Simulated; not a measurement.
# ZrVF6: a trial structure relaxed, part 3 of 3

Aim: relax ZrVF6 from this start, structure reported for this formula (Fm-3m, No. 225), and see where it ends.

DFT PBE, scalar-relativistic, plane waves, PAW. The steps go on from the part before.

### 5 Changing settings: chi_scale 0.0

Contents of input.yaml:

```yaml
crystal:
  lattice:
    - [0.0, 4.0951796792, 4.0951796792]
    - [4.0951796792, 0.0, 4.0951796792]
    - [4.0951796792, 4.0951796792, 0.0]
  atoms:
    - { symbol: Zr, position: [0.0, 0.0, 0.0] }
    - { symbol: V, position: [0.5, 0.5, 0.5], spin: 2.38 }
    - { symbol: F, position: [0.2480827099, 0.7519172901, 0.2480827099] }
    - { symbol: F, position: [0.2480827099, 0.7519172901, 0.7519172901] }
    - { symbol: F, position: [0.7519172901, 0.2480827099, 0.7519172901] }
    - { symbol: F, position: [0.7519172901, 0.2480827099, 0.2480827099] }
    - { symbol: F, position: [0.2480827099, 0.2480827099, 0.7519172901] }
    - { symbol: F, position: [0.7519172901, 0.7519172901, 0.2480827099] }
basis:
  ecutwfc: 420
kpoints:
  mp_grid: { grid: [6, 6, 6] }
hamiltonian:
  xc: pbe
scf:
  occupations: { method: gaussian, width: 0.02 }
  initial_density: { chi_scale: 0.0 }
output:
  forces: true
  eigenvalues: true
  stress: true
magnetization:
  spin_polarized: true
```

The run is started by

```sh
dft run input.yaml --threads 1 --pin off --max-ram 2560MiB --backend cpu --events-out ev --progress --plain --runs-dir out
```

Output:

```text
Warning: RAYON_NUM_THREADS=1 ignored (pool sized by the plan → 1); use --threads N
Engine: dft, aarch64-unknown-linux-gnu
Pseudopotentials: kind: paw
Pseudopotential: Zr, paw, valence charge 12, recommended cutoff 420 eV (normal), Zr.paw
Pseudopotential: V, paw, valence charge 13, recommended cutoff 420 eV (normal), V.paw
Pseudopotential: F, paw, valence charge 7, recommended cutoff 420 eV (normal), F.paw
Functional definition: PBE
  parameter kappa = 0.804
  parameter beta = 0.06672455060314922
  exchange = pbe_x(kappa = kappa, mu = beta*pi^2/3)
  correlation = pbe_c(beta = beta)
Crystal: 8 atoms, lattice volume = 137.356 Å³
Basis set: ecut = 420 eV, 2733 PW (Γ), exchange–correlation on 80×80×80 points (8 copies of the dense FFT grid, shifted against one another)
Bands: 43, of which v1, the nominal top of the filled ones, is band 34 counted from 1 (33 counted from 0)
Symmetry: 48 space group operations
Space group: Fm-3m (ITA 225), of the structure as read, at distance tolerance 5.2e-5 Å
Magnetic group: BNS 225.116 (UNI 1618), of the structure as read, at distance tolerance 5.2e-5 Å
k-points: 16 of 216
Non-local potential: Zr, projectors of the file, l = 0: 3, l = 1: 2, l = 2: 2, l = 3: 2
Non-local potential: V, projectors of the file, l = 0: 3, l = 1: 2, l = 2: 3, l = 3: 1
Non-local potential: F, projectors of the file, l = 0: 2, l = 1: 2, l = 2: 1
PAW form: soft (Blöchl's): semilocal exchange-correlation on the pseudo side does not see the compensation charge
PAW one-centre angular grid: Zr, 590 points (default); XC on 64 Gauss nodes
PAW one-centre angular grid: V, 590 points (default); XC on 64 Gauss nodes
PAW one-centre angular grid: F, 110 points (default); XC on 64 Gauss nodes
Initial density: superposition of atomic densities (chi_scale 0, normalization cell)
Starting moments: Σ|m| = 2.38 μB on 1 of 8 sites
Initial wavefunctions: pseudopotential atomic-orbital guess
Functional: x = pbe(κ = 0.804, μ = 0.2195149727645171), c = pbe(β = 0.06672455060314922)
SCF iter   1: F=—  HF=-11959.873234 eV  |F-HF|=—  |Δ(HF+E_count)|=         —  Δρ=6.38e-2 (↑6.38e-2 ↓5.57e-2)  dr2=1.54e1  dr2_m=6.00e-1  M=3.000 μB ∫|m|=3.047 μB  β_m=0.30  ethr=3.10e-3  ⟨swp⟩=5.0  Hψ=4278  notcnv=0
Mixer restart at iter 1: flushing history
preconditioner: auto → Resta (q_TF=auto, 2.421 Å⁻¹)  ε∞=4.1  [insulator: Δε(μ)=1.202 eV  Ē_g=11.257 eV  σ=0.020 eV  W_gap=1.00  n_scr=26 (ndim 8)  ℏωp=19.8 eV  f_vac=0.199  D(μ)=0.00/eV (n_scr^D=0)  ε∞_Penn≈4.1]
spin=Collinear: Resta preconditioning applied to the charge; magnetization (m = ρ↑ − ρ↓) channel mixes plain (no charge-response kernel on spin).
SCF iter   2: F=—  HF=-11956.488351 eV  |F-HF|=—  |Δ(HF+E_count)|=    3.38e0  Δρ=3.13e-2 (↑3.13e-2 ↓2.30e-2)  dr2=3.18e0  dr2_m=2.69e-1  M=3.000 μB ∫|m|=3.057 μB  β_m=0.41  ethr=3.10e-3  ⟨swp⟩=2.1  Hψ=2682  notcnv=0  defer=78
SCF iter   3: F=—  HF=-11956.087586 eV  |F-HF|=—  |Δ(HF+E_count)|=   4.01e-1  Δρ=1.33e-2 (↑1.33e-2 ↓1.06e-2)  dr2=3.23e-1  dr2_m=3.60e-2  M=3.000 μB ∫|m|=3.065 μB  β_m=0.65  ethr=3.10e-3  ⟨swp⟩=2.3  Hψ=2332  notcnv=0  defer=79
SCF iter   4: F=—  HF=-11956.169752 eV  |F-HF|=—  |Δ(HF+E_count)|=   8.22e-2  Δρ=3.33e-3 (↑3.33e-3 ↓2.06e-3)  dr2=7.17e-2  dr2_m=1.83e-3  M=3.000 μB ∫|m|=3.074 μB  β_m=0.68  ethr=4.83e-4  ⟨swp⟩=3.0  Hψ=2601  notcnv=0  defer=79
SCF iter   5: F=—  HF=-11956.173161 eV  |F-HF|=—  |Δ(HF+E_count)|=   3.41e-3  Δρ=1.81e-3 (↑1.81e-3 ↓8.49e-4)  dr2=8.82e-3  dr2_m=9.75e-4  M=3.000 μB ∫|m|=3.073 μB  β_m=0.83  ethr=1.07e-4  ⟨swp⟩=3.3  Hψ=2564  notcnv=0  defer=79
SCF iter   6: F=—  HF=-11956.181820 eV  |F-HF|=—  |Δ(HF+E_count)|=   8.66e-3  Δρ=7.12e-4 (↑7.12e-4 ↓5.41e-4)  dr2=3.46e-3  dr2_m=5.67e-5  M=3.000 μB ∫|m|=3.073 μB  β_m=0.82  ethr=1.32e-5  ⟨swp⟩=2.6  Hψ=2859  notcnv=0  defer=80
SCF iter   7: F=—  HF=-11956.182640 eV  |F-HF|=—  |Δ(HF+E_count)|=   8.20e-4  Δρ=2.86e-4 (↑2.86e-4 ↓1.80e-4)  dr2=5.01e-4  dr2_m=8.75e-6  M=3.000 μB ∫|m|=3.073 μB  β_m=0.91  ethr=5.16e-6  ⟨swp⟩=2.2  Hψ=2085  notcnv=0  defer=80
SCF iter   8: F=—  HF=-11956.182709 eV  |F-HF|=—  |Δ(HF+E_count)|=   6.86e-5  Δρ=1.36e-4 (↑1.36e-4 ↓3.25e-5)  dr2=4.67e-5  dr2_m=4.60e-6  M=3.000 μB ∫|m|=3.073 μB  β_m=0.96  ethr=7.48e-7  ⟨swp⟩=2.0  Hψ=2136  notcnv=0  defer=80
SCF iter   9: F=—  HF=-11956.182529 eV  |F-HF|=—  |Δ(HF+E_count)|=   1.80e-4  Δρ=9.06e-6 (↑9.06e-6 ↓8.53e-6)  dr2=3.17e-7  dr2_m=1.06e-8  M=3.000 μB ∫|m|=3.073 μB  β_m=0.98  ethr=6.97e-8  ⟨swp⟩=2.1  Hψ=2392  notcnv=0  defer=80
SCF iter  10: F=—  HF=-11956.182528 eV  |F-HF|=—  |Δ(HF+E_count)|=   1.05e-6  Δρ=4.75e-6 (↑4.75e-6 ↓2.35e-6)  dr2=6.76e-8  dr2_m=3.39e-9  M=3.000 μB ∫|m|=3.073 μB  β_m=0.99  ethr=4.73e-10  ⟨swp⟩=2.0  Hψ=2343  notcnv=0  defer=80
SCF iter  11: F=-11956.182527 eV  HF=-11956.182527 eV  |F-HF|=4.15e-9  |Δ(HF+E_count)|=   6.61e-8  Δρ=7.73e-7 (↑7.55e-7 ↓7.73e-7)  dr2=2.36e-9  dr2_m=1.42e-11  M=3.000 μB ∫|m|=3.073 μB  ethr=1.01e-10  ⟨swp⟩=8.5  Hψ=5228  notcnv=0
SCF 1 converged in 11 iterations: F = -11956.182527 eV  dr2 = 2.36e-9
SCF converged after 11 iterations
Magnetization: 3.0000 μB (35.0000 up, 32.0000 down)
Absolute magnetization: 3.0750 μB (∫|ρ↑−ρ↓|, with the PAW one-centre terms)
Spin contamination: 0.0040 ħ² per cell (⟨S²⟩ above its minimum at these occupations)
Per-site moments (μB) at R_I (Å): [(0.06318585352309222, 0.8381531996832627), (2.163159511074856, 0.8511084179867373), (0.0066102444158882105, 0.8381531996832627), (0.0066102444158884326, 0.8381531996832627), (0.0066102444158882105, 0.8381531996832627), (0.006610244415888428, 0.8381531996832627), (0.006610244415888423, 0.8381531996832627), (0.006610244415888471, 0.8381531996832627)]
Free energy (F): -11956.182527 eV
Harris-Foulkes:  -11956.182527 eV  (|F-HF|=4.15e-9)
Internal energy: -11956.182527 eV  (E = F + TS)
E sigma→0 (E₀):  -11956.182527 eV
Fermi energy:    5.885731 eV
--- Per-component energies (eV) ---
  E_band       = -832.338005
  E_kinetic    = 1903.350172
  E_local      = -7408.498736  (includes V_loc(G=0)·N_el)
  E_nonlocal   = 477.186680
  E_hartree    = 2919.678942
  E_xc         = -767.779330
  E_vxc        = -965.335132  (∫ρ·V_xc dr)
  E_paw        = -5272.985718  (= ΣΔE_a)
  E_vpaw       = -678.414981  (= ΣTr[D̂ρ^β])
  E_aug_tail   = 0.012764  (compensation charges beyond the density's cutoff)
  E_ewald      = -3807.147301
  E_smearing   = -0.000000  (= −TS)
  E_closure    = 0.000000  (closes the sum)
  Σ components = -11956.182527   (vs F -11956.182527, Δ=0.00e0)
--- Forces (eV/Å), atoms counted from 1 ---
  atom   1  Zr    -0.00000000     0.00000000    -0.00000000
  atom   2  V      0.00000000    -0.00000000    -0.00000000
  atom   3  F      0.00000000     0.00310826     0.00000000
  atom   4  F     -0.00310826     0.00000000     0.00000000
  atom   5  F     -0.00000000    -0.00310826     0.00000000
  atom   6  F      0.00310826    -0.00000000     0.00000000
  atom   7  F     -0.00000000     0.00000000     0.00310826
  atom   8  F     -0.00000000     0.00000000    -0.00310826
  max |Σ_I F_I| component: 5.20e-18 eV/Å
--- Stress (GPa, compression-positive) ---
       -0.002919      -0.000000      -0.000000
       -0.000000      -0.002919      -0.000000
       -0.000000      -0.000000      -0.002919
  P = ⅓ Tr σ = -0.0029 GPa (-0.029 kbar)
--- Band table (eV; the first three rows and the last of 32) ---
  k-point 0 ↑: bands = ["-59.6866", "-46.2561", "-33.6125", "-33.6125", "-33.6125", "-24.7809", "-24.7809", "-24.7809", "-20.2662", "-20.0760", "-20.0760", "-19.2511", "-19.2511", "-19.2511", "-3.4599", "-3.4214", "-3.4214", "-2.4927", "-2.4927", "-2.4927", "-1.9386", "-1.9386", "-1.9386", "-0.8673", "-0.8673", "-0.8673", "-0.8475", "-0.8475", "-0.8475", "-0.3074", "-0.3074", "-0.3074", "4.8690", "4.8690", "4.8690", "6.9218", "6.9218", "7.0172", "7.0172", "7.0172", "7.3692", "11.0457", "11.0457"]
  k-point 1 ↑: bands = ["-59.6866", "-46.2561", "-33.6124", "-33.6124", "-33.6124", "-24.7842", "-24.7817", "-24.7817", "-20.2224", "-20.0674", "-20.0674", "-19.2960", "-19.2596", "-19.2596", "-3.3649", "-3.3649", "-3.3490", "-2.4442", "-2.4124", "-2.4124", "-2.0108", "-1.9559", "-1.9559", "-1.0353", "-0.9929", "-0.9929", "-0.8685", "-0.8685", "-0.8139", "-0.3630", "-0.3630", "-0.3441", "4.9522", "4.9586", "4.9586", "6.9423", "6.9584", "6.9584", "7.0688", "7.0688", "7.6527", "10.8579", "10.8579"]
  k-point 2 ↑: bands = ["-59.6866", "-46.2561", "-33.6124", "-33.6124", "-33.6124", "-24.7906", "-24.7833", "-24.7833", "-20.1193", "-20.0498", "-20.0498", "-19.4012", "-19.2772", "-19.2772", "-3.2365", "-3.2365", "-3.0542", "-2.3735", "-2.1896", "-2.1896", "-2.1352", "-2.0187", "-2.0187", "-1.4310", "-1.3257", "-1.3257", "-0.8391", "-0.8391", "-0.7225", "-0.5110", "-0.5110", "-0.4422", "5.1319", "5.1501", "5.1501", "6.7750", "6.8256", "6.8256", "7.3962", "7.3962", "8.4275", "10.4630", "10.4630"]
  k-point 15 ↓: bands = ["-57.1036", "-46.1704", "-31.0743", "-31.0742", "-31.0740", "-24.6940", "-24.6897", "-24.6891", "-20.1873", "-20.0681", "-20.0338", "-19.2900", "-19.2225", "-19.2210", "-3.6929", "-3.2764", "-2.8692", "-2.3091", "-1.9888", "-1.9754", "-1.7127", "-1.6196", "-1.6035", "-1.2496", "-1.1370", "-1.0816", "-1.0756", "-1.0594", "-0.9500", "-0.9258", "-0.6598", "-0.3855", "6.6664", "6.9078", "6.9675", "8.2128", "8.2137", "8.2546", "8.3468", "8.4471", "9.7076", "10.2756", "10.8226"]
```

Run time: 18 s. Hardware: 1 thread of Arm Neoverse V1, shared host; peak memory 0.5 GiB.

| run | ending | energy change | pressure (GPa) | gap (eV) | abs. moment (μB) | force (eV/Å) | cycles | time |
| --- | --- | --- | --- | --- | --- | --- | --- | --- |
| step 4 | converged | 0 | 0.0 | 1.17 | 3.07 | 0.00 | - | 51 s |
| variant | converged | 0.0 meV/atom | 0.0 | 1.17 | 3.07 | 0.00 | 11 | 18 s |

Same state: the changed start leaves the energy within 0.5 meV/atom.

### 6 Results

The summary covers parts 1 to 3. Changes of volume or cell count from the first structure of part 1.

Formation energies count from the elements, computed with the same settings in runs not shown here.

```
                          quantity                                                                      value
               cell (conventional)  a = 8.190 Å, b = 8.190 Å, c = 8.190 Å, α = 90.00°, β = 90.00°, γ = 90.00°
                       space group                                                            Fm-3m (No. 225)
                            volume                                                              17.17 Å³/atom
                   gap on the mesh                                                                    1.17 eV
formation energy from the elements                                                             -3.297 eV/atom
                    largest moment                                                                    2.16 μB
```

What this shows: The space group stayed Fm-3m, and from the first guess the volume went from 16.74 to 17.17 Å³/atom. With -3.30 eV/atom it lies under the elements, which doesn't yet make it stable against other compounds of them.

The gaps are Kohn-Sham values of a semilocal functional, not quasiparticle or optical gaps. Such gaps usually fall short of the measured ones.
